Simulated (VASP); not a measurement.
PrTe:

```
Pr Te
1.0
     0.00000    3.15860    3.15860
     3.15860    0.00000    3.15860
     3.15860    3.15860    0.00000
Pr Te
1 1
Direct
  0.00000 0.00000 0.00000
  0.50000 0.50000 0.50000
```

| Property | Result |
| --- | --- |
| Program | VASP 6.6.1 |
| Task | single point |
| Functional | PBE |
| Potentials or basis | VASP PAW PBE potentials, release 64 (Pr, Te) |
| Cutoff | 520 eV |
| k mesh | 7 × 7 × 7 |
| Occupations | fermi-dirac, width 0.05 eV |
| Spin | collinear spin, ferromagnetic start |
| Starting moments | [2.0, 0.0] μB |

On this cell: pressure 3.3 GPa; largest force zero by symmetry; net moment 2.55 μB per cell; site moments Pr +2.22; Te -0.04 μB; band gap on the k mesh none (metal or under the smearing width).

The same run follows on a disturbed copy (atoms moved at random, drawn with an rms of 0.05 Å):

```xyz
2
Lattice="0.0000 3.1586 3.1586 3.1586 0.0000 3.1586 3.1586 3.1586 0.0000" Properties=species:S:1:pos:R:3 pbc="T T T"
Pr    0.0015   -0.0213    0.0084
Te    3.1724    3.2190    3.1909
```

Q: What changes?

A: The energy (extrapolated to zero smearing) moves by +11.4 meV/atom; pressure 3.6 GPa; largest force 0.532 eV/Å; net moment 2.55 μB per cell; site moments Pr +2.23; Te -0.04 μB; band gap on the k mesh none (metal or under the smearing width).

Forces in eV/Å, atoms in the order of the input:
```
Pr   0.075  0.506  0.146
Te  -0.075 -0.506 -0.146
```

Stress tensor (GPa, compression positive):
```
 3.38 -0.02  0.00
-0.02  3.88 -0.05
 0.00 -0.05  3.41
```

Caveats: the magnetic or orbital state may not be the lowest; spin-orbit coupling is left out, which moves the levels of the heavy elements; without U or exact exchange the f levels are misplaced, which can close gaps and shift moments and volumes.

Of two timed runs behind this (PBE single point; inputs of 2 atoms), the shorter took 86 s of wall time and the longer 12 min, on one MPI rank of Intel Xeon 6975P-C (Granite Rapids). Launch command: `mpirun -np 1 vasp_std > vasp.out`. The hosts were shared, so the times are rough.
